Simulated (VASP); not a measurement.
# Sr3SnO (Pm-3m) in VASP: notebook, part 2 of 4

VASP 6.6.1. The steps go on from the part before.

## (4) Band structure, PBE

File INCAR:

```
  PREC = Accurate
  ENCUT = 550
  EDIFF = 1E-6
  ISMEAR = -1
  SIGMA = 0.05
  LREAL = False
  LASPH = True
  NELM = 60
  ALGO = Normal
  ISIF = 2
  LWAVE = False
  LCHARG = False
  GGA = PE
```

File KPOINTS:

```
regular mesh
0
Gamma
  5 5 5
```

File POSCAR:

```
Sr3SnO
1.0
    5.1200000000      0.0000000000      0.0000000000
    0.0000000000      5.1200000000      0.0000000000
    0.0000000000      0.0000000000      5.1200000000
Sn Sr O
1 3 1
Direct
    0.0000000000      0.0000000000      0.0000000000
    0.5000000000      0.5000000000      0.0000000000
    0.5000000000      0.0000000000      0.5000000000
    0.0000000000      0.5000000000      0.5000000000
    0.5000000000      0.5000000000      0.5000000000
```

File KPOINTS_OPT:

```
path GXMGRX,MR
15
line-mode
reciprocal
 0.0000000000  0.0000000000  0.0000000000  G
 0.0000000000  0.5000000000  0.0000000000  X

 0.0000000000  0.5000000000  0.0000000000  X
 0.5000000000  0.5000000000  0.0000000000  M

 0.5000000000  0.5000000000  0.0000000000  M
 0.0000000000  0.0000000000  0.0000000000  G

 0.0000000000  0.0000000000  0.0000000000  G
 0.5000000000  0.5000000000  0.5000000000  R

 0.5000000000  0.5000000000  0.5000000000  R
 0.0000000000  0.5000000000  0.0000000000  X

 0.5000000000  0.5000000000  0.0000000000  M
 0.5000000000  0.5000000000  0.5000000000  R
```

Potentials or basis: VASP PAW PBE potentials, release 64 (Sn_d_GW, Sr_sv_GW, O_GW).

Launch:

```console
$ cat potpaw_PBE.64/Sn_d_GW/POTCAR potpaw_PBE.64/Sr_sv_GW/POTCAR potpaw_PBE.64/O_GW/POTCAR > POTCAR
$ mpirun -np 1 vasp_std > vasp.out
```

OUTCAR:

```text
PREC = Accurate
   ENCUT = 550
   EDIFF = 1E-6
   ISMEAR = -1
   LREAL = False
   LASPH = True
   NELM = 60
   ISIF = 2
   GGA = PE

 ion  position               nearest neighbor table
   1  0.000  0.000  0.000-
   2  0.500  0.500  0.000-   5 2.56   5 2.56
   3  0.500  0.000  0.500-   5 2.56   5 2.56
   4  0.000  0.500  0.500-   5 2.56   5 2.56
   5  0.500  0.500  0.500-   2 2.56   3 2.56   4 2.56   2 2.56   3 2.56   4 2.56

  LATTYP: Found a simple cubic cell.
 ALAT       =     5.1200000000

  Lattice vectors:

 A1 = (   5.1200000000,   0.0000000000,   0.0000000000)
 A2 = (   0.0000000000,   5.1200000000,   0.0000000000)
 A3 = (   0.0000000000,   0.0000000000,   5.1200000000)

Analysis of symmetry for initial positions (statically):
=====================================================================
 Subroutine PRICEL returns:
 Original cell was already a primitive cell.

 Routine SETGRP: Setting up the symmetry group for a
 simple cubic supercell.

 Subroutine GETGRP returns: Found 48 space group operations
 (whereof 48 operations were pure point group operations)
 out of a pool of 48 trial point group operations.

The static configuration has the point symmetry O_h .

Analysis of symmetry for dynamics (positions and initial velocities):
=====================================================================
 Subroutine PRICEL returns:
 Original cell was already a primitive cell.

 Routine SETGRP: Setting up the symmetry group for a
 simple cubic supercell.

 Subroutine GETGRP returns: Found 48 space group operations
 (whereof 48 operations were pure point group operations)
 out of a pool of 48 trial point group operations.

The dynamic configuration has the point symmetry O_h .

 Subroutine INISYM returns: Found 48 space group operations
 (whereof 48 operations are pure point group operations),
 and found     1 'primitive' translations

----------------------------------------------------------------------------------------

                                     Primitive cell

  volume of cell :     134.2177

  direct lattice vectors                    reciprocal lattice vectors
     5.120000000  0.000000000  0.000000000     0.195312500  0.000000000  0.000000000
     0.000000000  5.120000000  0.000000000     0.000000000  0.195312500  0.000000000
     0.000000000  0.000000000  5.120000000     0.000000000  0.000000000  0.195312500

  length of vectors
     5.120000000  5.120000000  5.120000000     0.195312500  0.195312500  0.195312500

  position of ions in fractional coordinates (direct lattice)
     0.000000000  0.000000000  0.000000000
     0.500000000  0.500000000  0.000000000
     0.500000000  0.000000000  0.500000000
     0.000000000  0.500000000  0.500000000
     0.500000000  0.500000000  0.500000000

  ion indices of the primitive-cell ions
   primitive index   ion index
                 1           1
                 2           2
                 3           3
                 4           4
                 5           5

----------------------------------------------------------------------------------------

[... 23 lines left out ...]

 Following reciprocal coordinates:
            Coordinates               Weight
  0.000000  0.000000  0.000000      1.000000
  0.200000  0.000000  0.000000      6.000000
  0.400000  0.000000  0.000000      6.000000
  0.200000  0.200000  0.000000     12.000000
  0.400000  0.200000  0.000000     24.000000
  0.400000  0.400000  0.000000     12.000000
  0.200000  0.200000  0.200000      8.000000
  0.400000  0.200000  0.200000     24.000000
  0.400000  0.400000  0.200000     24.000000
  0.400000  0.400000  0.400000      8.000000
   k-points           NKPTS =     10   k-points in BZ     NKDIM =     10   number of bands    NBANDS=     30
   number of dos      NEDOS =    301   number of ions     NIONS =      5
   total plane-waves  NPLWV =  64000
   dimension x,y,z NGX =    40 NGY =   40 NGZ =   40
   dimension x,y,z NGXF=    80 NGYF=   80 NGZF=   80
   ions per type =               1   3   1
   NGX,Y,Z   is equivalent  to a cutoff of  12.99, 12.99, 12.99 a.u.
   NGXF,Y,Z  is equivalent  to a cutoff of  25.98, 25.98, 25.98 a.u.
 SYSTEM =  unknown system
   PREC   = accura    normal or accurate (medium, high low for compatibility)
   ISTART =      0    job   : 0-new  1-cont  2-samecut
   ICHARG =      2    charge: 1-file 2-atom 10-const
   ISPIN  =      1    spin polarized calculation?
   LNONCOLLINEAR =      F non collinear calculations
   LSORBIT =      F    spin-orbit coupling
   LASPH  =      T    aspherical Exc in radial PAW
   ENCUT  =  550.0 eV  40.42 Ry    6.36 a.u.   9.79  9.79  9.79*2*pi/ulx,y,z
   NELM   =     60;   NELMIN=  2; NELMDL= -5     # of ELM steps
   EDIFF  = 0.1E-05   stopping-criterion for ELM
   LREAL  =      F    real-space projection
   EDIFFG = 0.1E-04   stopping-criterion for IOM
   NSW    =      0    number of steps for IOM
   IBRION =     -1    ionic relax: 0-MD 1-quasi-New 2-CG
   NFREE  =      0    steps in history (QN), initial steepest desc. (CG)
   ISIF   =      2    stress and relaxation
   ISYM   =      2    0-nonsym 1-usesym 2-fastsym
   POTIM  = 0.5000    time-step for ionic-motion
   TEBEG  =    0.0;   TEEND  =   0.0 temperature during run
   PSTRESS=    0.0 pullay stress
   NELECT =      50.0000    total number of electrons
   NUPDOWN=      -1.0000    fix difference up-down
   EMIN   =  10.00;   EMAX   =-10.00  energy-range for DOS
   EFERMI =   0.00;   METHOD = LEGACY
   ISMEAR =    -1;   SIGMA  =   0.05  broadening in eV -4-tet -1-fermi 0-gaus
   EFERMI_NEDOS =   21; number of points for ismear=-14 and -15
   IALGO  =     38    algorithm
   IMIX   =      4    mixing-type and parameters
     AMIX     =   0.40;   BMIX     =  1.00
     AMIX_MAG =   1.60;   BMIX_MAG =  1.00
  volume/ion in A,a.u.               =      26.84       181.15
  Fermi-wavevector in a.u.,A,eV,Ry     =   1.177954  2.226010 18.879102  1.387575
  Thomas-Fermi vector in A             =   2.314291
   LORBIT       =      0    0 simple, 1 ext, 2 COOP (PROOUT), +10 PAW based schemes
   GGA     = PE    functional components
   LHFCALC =     F    Hartree Fock is set to
   AEXX    =    0.0000 exact exchange contribution
   IVDW    =     0    specifies the selected vdW correction
   LEPSILON=     F    determine dielectric tensor
   LRPA    =     F    only Hartree local field effects (RPA)
 non-spin polarized calculation
  energy-cutoff  :      550.00
  volume of cell :      134.22
 maximum number of plane-waves:      3950
 NGX is ok and might be reduce to    40
   NGX = 19   NGY = 19   NGZ = 19

 number of electron      50.0000013 magnetization

 Free energy of the ion-electron system (eV)
  ---------------------------------------------------
  ext. energy  EPLUGINS =         0.00000000
  ---------------------------------------------------
  free energy    TOTEN  =       -35.44325327 eV

  energy without entropy =      -35.44069555  energy(sigma->0) =      -35.44197441

 E-fermi :   5.1697     XC(G=0):  -9.3567

 val. band max:        4.9804442078   @ k =   0.0000   0.0000   0.0000
 cond. band min:       5.2297627530   @ k =   0.0000   0.0000   0.0000
 fundamental gap:      0.2493185453
 Fermi energy:         5.1697404887

 k-point     1 :       0.0000    0.0000    0.0000
  band No.  band energies     occupation
      1     -30.7582      2.00000
      2     -30.6311      2.00000
      3     -30.6311      2.00000
      4     -15.3235      2.00000
      5     -15.3235      2.00000
      6     -15.3235      2.00000
[... 319 lines left out ...]
     29       7.8139      0.00000
     30       7.8140      0.00000

------------------------ aborting loop because EDIFF is reached ----------------------------------------

  FORCE on cell =-STRESS in cart. coord.  units (eV):
  Direction    XX          YY          ZZ          XY          YZ          ZX
  --------------------------------------------------------------------------------------
  -------------------------------------------------------------------------------------
  Total        1.1951957      1.1951957      1.1951957      0.0000000      0.0000000      0.0000000
  in kB       14.2672323     14.2672323     14.2672323      0.0000000      0.0000000      0.0000000
  external PRESSURE =      14.2672323 kB  Pullay stress =       0.0000000 kB

 VOLUME and BASIS-vectors are now :
 -----------------------------------------------------------------------------
  energy-cutoff  :      550.00
  volume of cell :      134.22
      direct lattice vectors                 reciprocal lattice vectors
     5.120000000  0.000000000  0.000000000     0.195312500  0.000000000  0.000000000
     0.000000000  5.120000000  0.000000000     0.000000000  0.195312500  0.000000000
     0.000000000  0.000000000  5.120000000     0.000000000  0.000000000  0.195312500

 POSITION                                       TOTAL-FORCE (eV/Angst)
 -----------------------------------------------------------------------------------
      0.00000      0.00000      0.00000         0.000000      0.000000      0.000000
      2.56000      2.56000      0.00000         0.000000      0.000000      0.000000
      2.56000      0.00000      2.56000         0.000000      0.000000      0.000000
      0.00000      2.56000      2.56000         0.000000      0.000000      0.000000
      2.56000      2.56000      2.56000         0.000000      0.000000      0.000000
 -----------------------------------------------------------------------------------
    total drift:                                0.000000      0.000000     -0.000000

  FREE ENERGIE OF THE ION-ELECTRON SYSTEM (eV)
  ---------------------------------------------------
  free  energy   TOTEN  =       -35.4432532669 eV

  energy  without entropy=      -35.4406955536  energy(sigma->0) =      -35.44197441
```

Run time: 4.8 min. Hardware: 1 thread of Intel Xeon Platinum 8259CL at 2.50GHz (Skylake/Cascade Lake), shared host; peak memory 0.3 GiB.

Results:

| Property | Result |
| --- | --- |
| Free energy | -35.4433 eV |
| Pressure | 1.4 GPa |
| Band gap along the path | none (metal or under the smearing width) |

Levels at the corners of the path, in eV from the Fermi level:
| point | band 23 | band 24 | band 25 | band 26 | band 27 | band 28 |
| --- | --- | --- | --- | --- | --- | --- |
| Γ | -0.19 | -0.19 | 0.06 | 0.06 | 0.06 | 0.58 |
| X | -2.94 | -0.87 | -0.87 | 1.09 | 1.10 | 2.24 |
| X | -2.94 | -0.87 | -0.87 | 1.09 | 1.10 | 2.24 |
| M | -2.02 | -2.02 | -1.17 | 1.60 | 2.23 | 2.23 |
| M | -2.02 | -2.02 | -1.17 | 1.60 | 2.23 | 2.23 |
| Γ | -0.19 | -0.19 | 0.06 | 0.06 | 0.06 | 0.58 |
| Γ | -0.19 | -0.19 | 0.06 | 0.06 | 0.06 | 0.58 |
| R | -1.09 | -1.09 | -1.09 | 0.85 | 0.85 | 0.85 |
| R | -1.09 | -1.09 | -1.09 | 0.85 | 0.85 | 0.85 |
| X | -2.94 | -0.87 | -0.87 | 1.09 | 1.10 | 2.24 |
| M | -2.02 | -2.02 | -1.17 | 1.60 | 2.23 | 2.24 |
| R | -1.09 | -1.09 | -1.09 | 0.85 | 0.85 | 0.85 |

Caveat: spin-orbit coupling is left out, which moves the levels of the heavy elements.

(Part 2 of 4 ends here.)
